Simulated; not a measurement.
Space group I4_1/amd:1 (No. 141). a = 4.254 Å, b = 4.254 Å, c = 7.929 Å, α = 90.00°, β = 90.00°, γ = 90.00°
```json
{"atom": "Mo", "site": "8e", "symmetry": "2mm.", "x": "0.0000", "y": "0.0000", "z": "0.2634"}
{"atom": "N", "site": "4a", "symmetry": "-4m2", "x": "0.0000", "y": "0.0000", "z": "0.0000"}
```

Equation of state of this Mo2N structure (not necessarily the ground state), with shape and atoms relaxed at each volume where symmetry leaves them free. It has no gap at any of these volumes. The calculation used DFT r2SCAN, scalar-relativistic, plane waves, PAW.

Settings: cutoff 500 eV, Γ-centred mesh 12×12×12 on the computed 6-atom cell, Gaussian smearing of 0.10 eV; no spin polarisation.

```
V (Å³/atom) E − E(largest V) (meV/atom) P (GPa)
     11.241                         9.09    22.32
     11.600                       -26.93    10.25
     11.959                       -38.01     0.00
     12.317                       -27.95    -8.68
     12.676                         0.00   -16.01
```

Problem. Fit a third-order Birch–Murnaghan equation to E(V).

Solution. V0 = 11.96 Å³/atom, B0 = 314 GPa, B0' = 4.5.

Cost: 5 runs of about 13 core-minutes in all, on Intel Xeon Platinum 8488C (Sapphire Rapids) (shared hosts).